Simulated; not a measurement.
Relaxed sheet of InClO, cell area A = 14.625 Å²:

```yaml
crystal:
  lattice:
    - [3.55550, 0.00000, 0.00000]
    - [0.00000, 4.11337, 0.00000]
    - [0.00000, 0.00000, 37.28551]
  periodic: [true, true, false]
  atoms:
    - { symbol: Cl, position: [0.00000, 0.50000, 0.42401] }
    - { symbol: In, position: [0.50000, 0.50000, 0.47280] }
    - { symbol: O, position: [0.50000, 0.00000, 0.49004] }
    - { symbol: O, position: [0.00000, 0.50000, 0.50996] }
    - { symbol: In, position: [0.00000, 0.00000, 0.52720] }
    - { symbol: Cl, position: [0.50000, 0.00000, 0.57599] }
```

Level of theory: DFT PBE+D3(BJ), scalar-relativistic, plane waves, PAW. Cutoff 420 eV; k points 6×6×1 on the computed 6-atom cell (Γ-centred); Gaussian smearing, width 0.02 eV; no spin polarisation. No periodic images along c.

Under strain along y with x held, atoms relaxed, stress positive in compression; ΔE is the free energy at this smearing, of which the stress is the derivative:

```
strain (%)  σxx (N/m)  σyy (N/m)  ΔE (meV/cell) thickness (Å)
        -2      0.627      1.831          16.54          5.712
        +2     -0.609     -1.577          14.76          5.623
```

(1) Which in-plane elastic constants follow from the stresses?

(2) Do the energies agree?

(3) The unstrained thickness between the outer atoms is 5.666 Å. How does it respond?

(4) The gap on the k mesh is 2.646 eV at −2 %, 2.653 eV unstrained and 2.652 eV at +2 %. What is its slope?

Results:

(1) Central differences over Δε = 0.04 give C22 = 85.2 N/m from the stress along the strain and C12 = 30.9 N/m from the stress across it.

(2) The second difference [ΔE(−ε) + ΔE(+ε)]/(A·ε²) = (16.54 + 14.76) meV/(14.625 Å² × 0.0004) × 16.02 N/m per eV/Å² = 85.7 N/m should equal C22 = 85.2 N/m; they differ by 0.6 %, so the two routes agree. The stress in compression and in tension differ in size because of the third-order constants.

(3) d ln t/dε = (5.623 − 5.712)/(5.666 × 0.04) = -0.39: the sheet thins as it is stretched, as its bonds turn towards the plane.

(4) On the stretched side 0 meV a percent, on the compressed side 4 meV a percent.

Wall time of the runs with 6 atoms in the input, where recorded: PBE+D3(BJ) cell relaxation (2 runs), 37 s to 2.1 min each; PBE+D3(BJ) relaxation (3 runs), 1.9 to 2.1 min each. They ran on 2 threads (processor not recorded). Launch command: `dft run input.yaml --threads 2 --pin off --max-ram 6144MiB --backend cpu --events-out ev --progress --plain --runs-dir out`. This isn't a like-for-like benchmark. The program was a development build.
